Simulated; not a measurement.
**What is wrong with this input? (AlGa3N4)**

Someone meant to compute AlGa3N4 with PBE, plane waves and PAW and wrote this input.

```yaml
crystal:
  lattice:
    - [4.47168536, 0.0, 0.0]
    - [0.0, 4.47168536, 0.0]
    - [0.0, 0.0, 4.47168536]
  atoms:
    - { symbol: Al, position: [0.0, 0.0, 0.0] }
    - { symbol: Ga, position: [0.5, 0.5, 0.0] }
    - { symbol: Ga, position: [0.24428558, 0.24428558, 0.24428558] }
    - { symbol: Ga, position: [0.0, 0.5, 0.5] }
    - { symbol: "N", position: [0.75571442, 0.75571442, 0.24428558] }
    - { symbol: "N", position: [0.75571442, 0.24428558, 0.75571442] }
    - { symbol: "N", position: [0.24428558, 0.75571442, 0.75571442] }
    - { symbol: "N", position: [0.5, 0.0, 0.5] }
basis:
  ecutwfc: 420
kpoints:
  mp_grid: { grid: [6, 6, 6] }
hamiltonian:
  xc: pbe
scf:
  occupations: { method: gaussian, width: 0.1 }
  max_iter: 78
output:
  forces: true
  stress: true
  eigenvalues: true
```

Command:

```bash
dft run input.yaml --threads 2 --pin off --max-ram 5120MiB --backend cpu --events-out ev --progress --plain --runs-dir out
```

The program printed (HF is the Harris–Foulkes energy, dr2 the density residual in eV):

```text
Pseudopotential: Al, paw, valence charge 3, recommended cutoff 420 eV (normal)
Pseudopotential: Ga, paw, valence charge 13, recommended cutoff 420 eV (normal)
Pseudopotential: N, paw, valence charge 5, recommended cutoff 420 eV (normal)
Crystal: 8 atoms, lattice volume = 89.416 Å³
Basis set: ecut = 420 eV, 1743 PW (Γ), exchange–correlation on 60×60×60 points (8 copies of the dense FFT grid, shifted against one another)
Bands: 39, of which v1, the nominal top of the filled ones, is band 31 counted from 1 (30 counted from 0)
Symmetry: 2 space group operations
Space group: Cm (ITA 8), of the structure as read, at distance tolerance 4.5e-5 Å
k-points: 68 of 216 (time reversal used)
Initial density: superposition of atomic densities, corrected by the library's trained network
SCF iter   1: HF=-13412.102745 eV  Δρ=1.06e-2  dr2=1.45e-1
SCF iter   2: HF=-13412.090110 eV  Δρ=5.44e-3  dr2=4.68e-2
SCF iter   3: HF=-13412.082833 eV  Δρ=1.10e-3  dr2=2.73e-3
SCF iter   4: HF=-13412.082500 eV  Δρ=8.28e-4  dr2=6.48e-4
   ...
SCF iter   7: HF=-13412.082081 eV  Δρ=5.94e-5  dr2=3.13e-6
SCF iter   8: HF=-13412.082079 eV  Δρ=2.37e-5  dr2=6.26e-7
SCF iter   9: F=-13412.082079 eV  HF=-13412.082079 eV  Δρ=7.21e-6  dr2=6.76e-8
SCF 1 converged in 9 iterations: F = -13412.082079 eV  dr2 = 6.76e-8
SCF converged after 9 iterations
Free energy (F): -13412.082079 eV
E sigma→0 (E₀):  -13412.073501 eV
Entropy (-TS):   -0.017156 eV (-2.144 meV/atom)
Fermi energy:    10.242492 eV
--- Forces (eV/Å), atoms counted from 1 ---
  atom   1  Al    -6.35562688    -5.84570809    -6.35562688
  atom   2  Ga     4.51206319     4.85000890    -4.82203406
  atom   3  Ga     6.06816058    -3.92021903     6.06816058
  atom   4  Ga    -4.82203406     4.85000890     4.51206319
  atom   5  N     -0.22993431     0.34676357     0.58046688
  atom   6  N     -0.29927446    -0.13460095    -0.29927446
  atom   7  N      0.58046688     0.34676357    -0.22993431
  atom   8  N      0.54617147    -0.49298242     0.54617147
--- Stress (GPa, compression-positive) ---
       37.734724      11.982120      -7.687920
       11.982124      38.550137      11.982124
       -7.687920      11.982120      37.734724
  P = ⅓ Tr σ = 38.0065 GPa (380.065 kbar)
```

**Question.** The run converged, but its numbers aren't those of the intended crystal and state. Why?

**Answer.** The fault is two atoms' positions swapped. Two unlike atoms sit on each other's sites. The cure is the atoms on their own sites.

Mended input, as a difference (which also takes the smearing and iteration limit of the reference run):

```diff
 crystal:
   atoms:
-    - { symbol: Ga, position: [0.24428558, 0.24428558, 0.24428558] }
+    - { symbol: Ga, position: [0.5, 0.0, 0.5] }
-    - { symbol: "N", position: [0.5, 0.0, 0.5] }
+    - { symbol: "N", position: [0.24428558, 0.24428558, 0.24428558] }
 scf:
-  occupations: { method: gaussian, width: 0.1 }
-  max_iter: 78
+  occupations: { method: gaussian, width: 0.02 }
```

Result of the mended run: a pressure of 4.99 GPa, a largest force of 0.005 eV/Å. The faulty run's energy lay 1.98 eV per atom higher.

The mended run took 4.6 s on 2 threads of Intel(R) Xeon(R) Processor @ 2.70GHz, on a shared host, peak memory 0.38 GiB.